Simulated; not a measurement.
# Cu3Pd (P4/mmm): notebook

Runs on Cu3Pd. Level: LDA. Tasks: single point, equation of state.

Program: an electronic-structure code. These are calculated values, not measurements. Logs are shortened: lines on timing, memory, paths and dates and some standing lists are left out, and cuts for length are marked.

**1. The crystal as given**

The structure is tetragonal, space group P4/mmm (No. 123). Conventional cell: a = 3.697 Å, b = 3.697 Å, c = 3.659 Å, α = 90.00°, β = 90.00°, γ = 90.00°. Around Pd (site symmetry 4/mmm) lie 12 Cu at 2.60 to 2.61 Å. Around Cu (site symmetry 4/mmm) lie 8 Cu at 2.60 Å and 4 Pd at 2.61 Å. Cu (site symmetry mmm) is surrounded by 4 Pd at 2.60 Å and 8 Cu at 2.60 to 2.61 Å.

**2. Single point, LDA, 11.75 Å³/atom (volume scaled by 0.94)**

input.yaml

```yaml
crystal:
  lattice:
    - [3.6215298439, 0.0, 0.0]
    - [0.0, 3.6215298439, 0.0]
    - [0.0, 0.0, 3.5843055718]
  atoms:
    - { symbol: Pd, position: [0.0, 0.0, 0.0] }
    - { symbol: Cu, position: [0.5, 0.5, 0.0] }
    - { symbol: Cu, position: [0.5, 0.0, 0.5] }
    - { symbol: Cu, position: [0.0, 0.5, 0.5] }
hamiltonian:
  xc: lda
  pseudopotentials: { kind: paw }
kpoints:
  mp_grid: { grid: [7, 7, 7] }
scf:
  occupations: { method: fermi_dirac, width: 0.05 }
output:
  forces: true
  stress: true
  eigenvalues: true
  write_density: true
  write_potential: true
  elf: true
  volumetric_format: npy
```

Potentials or basis: built-in PAW.

Command:

```bash
$ dft run input.yaml --threads 2 --pin off --max-ram 5632MiB --backend cpu --events-out ev --progress --plain --runs-dir out
```

Log:

```text
Warning: RAYON_NUM_THREADS=2 ignored (pool sized by the plan → 2); use --threads N
Engine: dft, x86_64-unknown-linux-gnu
Pseudopotentials: kind: paw
Pseudopotential: Pd, paw, valence charge 18, recommended cutoff 420 eV (normal), Pd.paw
Pseudopotential: Cu, paw, valence charge 19, recommended cutoff 420 eV (normal), Cu.paw
Functional definition: SPW92
  exchange = slater_x
  correlation = pw_c
Crystal: 4 atoms, lattice volume = 47.010 Å³
Basis set: ecut = 420 eV, 923 PW (Γ)
Bands: 45, of which v1, the nominal top of the filled ones, is band 38 counted from 1 (37 counted from 0)
Symmetry: 16 space group operations
Space group: P4/mmm (ITA 123), of the structure as read, at distance tolerance 3.6e-5 Å
k-points: 40 of 343
Non-local potential: Pd, projectors of the file, l = 0: 2, l = 1: 2, l = 2: 2, l = 3: 1
Non-local potential: Cu, projectors of the file, l = 0: 3, l = 1: 2, l = 2: 3, l = 3: 1
PAW form: soft (Blöchl's): semilocal exchange-correlation on the pseudo side does not see the compensation charge
PAW frozen core: Pd, regenerated for the run's functional, and the local potential with it (the file was generated under x = pbe(κ = 0.804, μ = 0.2195149727645171), c = pbe(β = 0.06672455060314922))
PAW frozen core: Cu, regenerated for the run's functional, and the local potential with it (the file was generated under x = pbe(κ = 0.804, μ = 0.2195149727645171), c = pbe(β = 0.06672455060314922))
PAW one-centre angular grid: Pd, 590 points (default); XC on 64 Gauss nodes
PAW one-centre angular grid: Cu, 590 points (default); XC on 64 Gauss nodes
Initial density: superposition of atomic densities (neutral atoms: chi_scale 0, normalization atom), corrected by the library's trained network
Initial wavefunctions: pseudopotential atomic-orbital guess
Functional: x = slater, c = lda
SCF iter   1: F=—  HF=-26512.141545 eV  |F-HF|=—  |Δ(HF+E_count)|=         —  Δρ=1.99e-2  dr2=8.46e-2  ethr=1.77e-3  ⟨swp⟩=6.1  Hψ=6603  notcnv=0  defer=3
preconditioner: auto → Kerker (q_TF=auto, 2.949 Å⁻¹)  [metal: Δε(μ)=0.121 eV  Ē_g=10.265 eV  σ=0.050 eV  W_gap=0.49  n_scr=18 (ndim 8)  ℏωp=35.5 eV  f_vac=0.000  D(μ)=1.27/eV (n_scr^D=6)]
SCF iter   2: F=—  HF=-26512.119685 eV  |F-HF|=—  |Δ(HF+E_count)|=   2.19e-2  Δρ=3.42e-3  dr2=3.69e-3  ethr=1.13e-4  ⟨swp⟩=2.0  Hψ=3151  notcnv=0  defer=81
SCF iter   3: F=—  HF=-26512.118671 eV  |F-HF|=—  |Δ(HF+E_count)|=   1.01e-3  Δρ=2.37e-3  dr2=1.11e-3  ethr=4.92e-6  ⟨swp⟩=2.2  Hψ=2591  notcnv=0  defer=81
SCF iter   4: F=—  HF=-26512.118342 eV  |F-HF|=—  |Δ(HF+E_count)|=   3.29e-4  Δρ=5.33e-4  dr2=7.70e-5  ethr=1.48e-6  ⟨swp⟩=1.1  Hψ=1725  notcnv=0  defer=81
SCF iter   5: F=—  HF=-26512.118337 eV  |F-HF|=—  |Δ(HF+E_count)|=   5.02e-6  Δρ=1.25e-4  dr2=6.39e-6  ethr=1.03e-7  ⟨swp⟩=2.2  Hψ=2548  notcnv=0  defer=81
SCF iter   6: F=—  HF=-26512.118337 eV  |F-HF|=—  |Δ(HF+E_count)|=   4.58e-8  Δρ=4.78e-5  dr2=1.23e-6  ethr=8.53e-9  ⟨swp⟩=2.1  Hψ=2882  notcnv=0  defer=81
SCF iter   7: F=—  HF=-26512.118336 eV  |F-HF|=—  |Δ(HF+E_count)|=   1.08e-7  Δρ=1.77e-5  dr2=1.09e-7  ethr=1.64e-9  ⟨swp⟩=2.0  Hψ=2283  notcnv=0  defer=81
SCF iter   8: F=-26512.118336 eV  HF=-26512.118336 eV  |F-HF|=4.71e-8  |Δ(HF+E_count)|=   1.15e-8  Δρ=1.09e-5  dr2=3.62e-8  ethr=1.33e-10  ⟨swp⟩=10.7  Hψ=11702  notcnv=0
SCF 1 converged in 8 iterations: F = -26512.118336 eV  dr2 = 3.62e-8
SCF converged after 8 iterations
Free energy (F): -26512.118336 eV
Harris-Foulkes:  -26512.118336 eV  (|F-HF|=4.71e-8)
Internal energy: -26512.107190 eV  (E = F + TS)
E sigma→0 (E₀):  -26512.112763 eV
Entropy (-TS):   -0.011147 eV (-2.787 meV/atom)
Fermi energy:    18.667932 eV
--- Per-component energies (eV) ---
  E_band       = -1111.776635
  E_kinetic    = 1420.635236
  E_local      = -13581.883897  (includes V_loc(G=0)·N_el)
  E_nonlocal   = 1407.044556
  E_hartree    = 5947.099819
  E_xc         = -437.733729
  E_vxc        = -561.614319  (∫ρ·V_xc dr)
  E_paw        = -8403.776720  (= ΣΔE_a)
  E_vpaw       = -1690.157144  (= ΣTr[D̂ρ^β])
  E_aug_tail   = 0.000839  (compensation charges beyond the density's cutoff)
  E_ewald      = -12865.523008
  E_core_change = 2.029714  (= ΣΔE_core)
  E_smearing   = -0.011147  (= −TS)
  E_closure    = -0.000000  (closes the sum)
  Σ components = -26512.118336   (vs F -26512.118336, Δ=0.00e0)
--- Forces (eV/Å), atoms counted from 1 ---
  atom   1  Pd     0.00000000     0.00000000     0.00000000
  atom   2  Cu     0.00000000    -0.00000000    -0.00000000
  atom   3  Cu    -0.00000000    -0.00000000    -0.00000000
  atom   4  Cu    -0.00000000     0.00000000     0.00000000
  max |Σ_I F_I| component: 2.46e-28 eV/Å
--- Stress (GPa, compression-positive) ---
        0.524818      -0.000000      -0.000000
       -0.000000       0.524818      -0.000000
       -0.000000      -0.000000       1.108082
  P = ⅓ Tr σ = 0.7192 GPa (7.192 kbar)
--- Band table (eV; the first three rows and the last of 40) ---
  k-point 0: bands = ["-92.8499", "-92.8336", "-92.8284", "-65.5204", "-50.7150", "-50.7071", "-50.7071", "-50.6424", "-50.6424", "-50.6377", "-50.6260", "-50.6246", "-50.6246", "-31.3233", "-31.3232", "-31.3232", "9.4704", "13.0332", "13.0368", "13.8275", "13.8326", "13.8326", "13.9589", "15.7103", "15.7103", "15.7727", "16.7040", "16.7567", "17.2658", "17.3858", "17.4057", "17.4057", "17.8016", "17.8119", "18.2441", "18.2946", "18.2946", "20.5859", "20.5859", "20.8085", "27.3249", "27.4286", "27.6651", "30.9745", "30.9745"]
  k-point 1: bands = ["-92.8493", "-92.8342", "-92.8284", "-65.5203", "-50.7118", "-50.7049", "-50.7049", "-50.6439", "-50.6439", "-50.6378", "-50.6292", "-50.6253", "-50.6253", "-31.3256", "-31.3232", "-31.3232", "9.7348", "13.1488", "13.1625", "13.9082", "13.9253", "13.9253", "14.0409", "15.6792", "15.7816", "15.7816", "16.6798", "16.7323", "17.0924", "17.0924", "17.1924", "17.3860", "17.6618", "17.7167", "17.8521", "17.8521", "18.2380", "19.6654", "21.4148", "21.4148", "27.3588", "27.3657", "29.2497", "30.6154", "30.7371"]
  k-point 2: bands = ["-92.8477", "-92.8358", "-92.8284", "-65.5203", "-50.7036", "-50.6992", "-50.6992", "-50.6481", "-50.6481", "-50.6381", "-50.6378", "-50.6266", "-50.6266", "-31.3308", "-31.3233", "-31.3233", "10.4976", "13.2807", "13.4931", "14.1310", "14.2013", "14.2013", "14.2895", "15.4266", "15.9911", "15.9911", "16.2972", "16.2972", "16.4762", "16.7952", "16.9708", "17.1477", "17.3030", "17.3030", "17.3865", "17.5384", "17.9310", "18.2252", "23.0428", "23.0428", "27.1741", "27.4559", "29.1660", "29.1660", "29.8414"]
  k-point 39: bands = ["-92.8457", "-92.8333", "-92.8329", "-65.5195", "-50.7462", "-50.6808", "-50.6807", "-50.6710", "-50.6567", "-50.6509", "-50.6169", "-50.6167", "-50.6114", "-31.3316", "-31.3303", "-31.3301", "12.9057", "13.0189", "13.0230", "14.0353", "15.4405", "15.5087", "15.6058", "15.7132", "15.7501", "15.7564", "15.7852", "15.8447", "16.6984", "16.8213", "16.8297", "17.2677", "17.4964", "17.5305", "17.5565", "17.7453", "17.7517", "18.8217", "19.0730", "19.0812", "24.0775", "24.1151", "24.3991", "25.4224", "37.6428"]
```

v_z.tsv:

```text
# z_ang	v_es[eV]	v_tot[eV]
# format = dft-planar-average/11
# xc	lda
# density_cutoff_ev	1680
# datasets	Pd=:simpson_from_first_knot:soft:shift=-2028688	Cu=:simpson_from_first_knot:soft:shift=-2679975
# lattice	3.621529844	0.000000000	0.000000000
# lattice	0.000000000	3.621529844	0.000000000
# lattice	0.000000000	0.000000000	3.584305572
# sites	4
# site	46	0.000000000	0.000000000	0.000000000
# site	29	1.810764922	1.810764922	0.000000000
# site	29	1.810764922	0.000000000	1.792152786
# site	29	0.000000000	1.810764922	1.792152786
0.000000	2.150750e0	-1.268435e1
0.149346	2.934398e0	-1.171199e1
0.298692	5.106378e0	-9.024683e0
0.448038	8.233532e0	-5.175102e0
0.597384	1.172915e1	-8.943451e-1
0.746730	1.482397e1	2.878952e0
[... 16 lines left out ...]
3.285613	5.106378e0	-9.024683e0
3.434960	2.934398e0	-1.171199e1
```

It took 1.5 s on 2 threads of Intel Xeon 6975P-C (Granite Rapids), shared host; peak memory 0.4 GiB.

What came out:

```
Free energy            : -26512.1183 eV
Pressure               : 0.7 GPa
Band gap on the k mesh : none (metal or under the smearing width)
```

Caveat: the PAW data sets come from PBE, with cores solved anew for the run's functional, which leaves a small shift of forces and pressure.

**3. Single point, LDA, 12.00 Å³/atom (volume scaled by 0.96)**

Changes to input.yaml since step 2:

```diff
@@ -2,5 +2,5 @@
   lattice:
-    - [3.6215298439, 0.0, 0.0]
-    - [0.0, 3.6215298439, 0.0]
-    - [0.0, 0.0, 3.5843055718]
+    - [3.6470344155, 0.0, 0.0]
+    - [0.0, 3.6470344155, 0.0]
+    - [0.0, 0.0, 3.609547992]
   atoms:
@@ -21,5 +21 @@
   eigenvalues: true
-  write_density: true
-  write_potential: true
-  elf: true
-  volumetric_format: npy
```

Potentials or basis: built-in PAW.

Command:

```bash
$ dft run input.yaml --threads 2 --pin off --max-ram 5632MiB --backend cpu --events-out ev --progress --plain --runs-dir out
```

Run time: 1.3 s. Hardware: 2 threads of Intel Xeon 6975P-C (Granite Rapids), shared host; peak memory 0.39 GiB.

Results (log left out):

| Item | Value |
| --- | --- |
| Free energy | -26512.1100 eV |
| Pressure | -3.3 GPa |
| Band gap on the k mesh | none (metal or under the smearing width) |

Caveat: the PAW data sets come from PBE, with cores solved anew for the run's functional, which leaves a small shift of forces and pressure.

**4. Single point, LDA, 12.25 Å³/atom (volume scaled by 0.98)**

Changes to input.yaml since step 3:

```diff
@@ -2,5 +2,5 @@
   lattice:
-    - [3.6470344155, 0.0, 0.0]
-    - [0.0, 3.6470344155, 0.0]
-    - [0.0, 0.0, 3.609547992]
+    - [3.6721871718, 0.0, 0.0]
+    - [0.0, 3.6721871718, 0.0]
+    - [0.0, 0.0, 3.6344422131]
   atoms:
```

Command:

```bash
$ dft run input.yaml --threads 2 --pin off --max-ram 5632MiB --backend cpu --events-out ev --progress --plain --runs-dir out
```

It took 1.3 s on 2 threads of Intel Xeon 6975P-C (Granite Rapids), shared host; peak memory 0.39 GiB.

It converged, with:

| Item | Value |
| --- | --- |
| Free energy | -26512.0781 eV |
| Pressure | -6.8 GPa |
| Band gap on the k mesh | none (metal or under the smearing width) |

Caveat: the PAW data sets come from PBE, with cores solved anew for the run's functional, which leaves a small shift of forces and pressure.

**5. Single point, LDA, 12.50 Å³/atom**

Changes to input.yaml since step 4:

```diff
@@ -2,5 +2,5 @@
   lattice:
-    - [3.6721871718, 0.0, 0.0]
-    - [0.0, 3.6721871718, 0.0]
-    - [0.0, 0.0, 3.6344422131]
+    - [3.697, 0.0, 0.0]
+    - [0.0, 3.697, 0.0]
+    - [0.0, 0.0, 3.659]
   atoms:
```

Command:

```bash
$ dft run input.yaml --threads 2 --pin off --max-ram 5632MiB --backend cpu --events-out ev --progress --plain --runs-dir out
```

Run time: 1.3 s. Hardware: 2 threads of Intel Xeon 6975P-C (Granite Rapids), shared host; peak memory 0.39 GiB.

Results (log left out):

```
Free energy            : -26512.0254 eV
Pressure               : -9.9 GPa
Band gap on the k mesh : none (metal or under the smearing width)
```

Caveat: the PAW data sets come from PBE, with cores solved anew for the run's functional, which leaves a small shift of forces and pressure.

**6. Single point, LDA, 12.75 Å³/atom (volume scaled by 1.02)**

Changes to input.yaml since step 5:

```diff
@@ -2,5 +2,5 @@
   lattice:
-    - [3.697, 0.0, 0.0]
-    - [0.0, 3.697, 0.0]
-    - [0.0, 0.0, 3.659]
+    - [3.7214841572, 0.0, 0.0]
+    - [0.0, 3.7214841572, 0.0]
+    - [0.0, 0.0, 3.6832324943]
   atoms:
```

Potentials or basis: built-in PAW.

Command:

```bash
$ dft run input.yaml --threads 2 --pin off --max-ram 5632MiB --backend cpu --events-out ev --progress --plain --runs-dir out
```

Run time: 1.3 s. Hardware: 2 threads of Intel Xeon 6975P-C (Granite Rapids), shared host; peak memory 0.4 GiB.

Results (log left out):

* Free energy: -26511.9546 eV
* Pressure: -12.7 GPa
* Band gap on the k mesh: none (metal or under the smearing width)

Caveat: the PAW data sets come from PBE, with cores solved anew for the run's functional, which leaves a small shift of forces and pressure.

**7. Single point, LDA, 13.00 Å³/atom (volume scaled by 1.04)**

Changes to input.yaml since step 6:

```diff
@@ -2,5 +2,5 @@
   lattice:
-    - [3.7214841572, 0.0, 0.0]
-    - [0.0, 3.7214841572, 0.0]
-    - [0.0, 0.0, 3.6832324943]
+    - [3.7456503159, 0.0, 0.0]
+    - [0.0, 3.7456503159, 0.0]
+    - [0.0, 0.0, 3.7071502586]
   atoms:
```

Command:

```bash
$ dft run input.yaml --threads 2 --pin off --max-ram 5632MiB --backend cpu --events-out ev --progress --plain --runs-dir out
```

It took 1.4 s on 2 threads of Intel Xeon 6975P-C (Granite Rapids), shared host; peak memory 0.4 GiB.

Results (log left out):

* Free energy: -26511.8679 eV
* Pressure: -15.1 GPa
* Band gap on the k mesh: none (metal or under the smearing width)

Caveat: the PAW data sets come from PBE, with cores solved anew for the run's functional, which leaves a small shift of forces and pressure.

**8. Single point, LDA, 13.25 Å³/atom (volume scaled by 1.06)**

Changes to input.yaml since step 7:

```diff
@@ -2,5 +2,5 @@
   lattice:
-    - [3.7456503159, 0.0, 0.0]
-    - [0.0, 3.7456503159, 0.0]
-    - [0.0, 0.0, 3.7071502586]
+    - [3.7695086045, 0.0, 0.0]
+    - [0.0, 3.7695086045, 0.0]
+    - [0.0, 0.0, 3.7307633172]
   atoms:
@@ -21 +21,5 @@
   eigenvalues: true
+  write_density: true
+  write_potential: true
+  elf: true
+  volumetric_format: npy
```

Command:

```bash
$ dft run input.yaml --threads 2 --pin off --max-ram 5632MiB --backend cpu --events-out ev --progress --plain --runs-dir out
```

Wall time 1.8 s (2 threads of Intel Xeon 6975P-C (Granite Rapids), shared host); peak memory 0.41 GiB.

The run converged. Its results:

```
Free energy            : -26511.7672 eV
Pressure               : -17.1 GPa
Band gap on the k mesh : none (metal or under the smearing width)
```

Caveat: the PAW data sets come from PBE, with cores solved anew for the run's functional, which leaves a small shift of forces and pressure.

**9. Equation of state, LDA**

Potentials or basis: built-in PAW.

No new run: the results of the series are fitted here.

What came out:

```
Equilibrium volume                        : 11.79 Å³/atom (rough: see the caveat)
Bulk modulus at fixed shape and positions : 198 GPa (rough)
```

Energy against volume, from the lowest point:
```csv
volume (Å³/atom),energy (meV/atom)
11.752,0.00
12.003,2.08
12.253,10.07
12.503,23.22
12.753,40.93
13.003,62.61
13.253,87.78
```

Caveat: the minimum lies near or beyond the end of the volumes run; the cell was scaled at fixed shape and fractional positions, which overstates the stiffness of a crystal with free parameters, most of all of layers and chains.
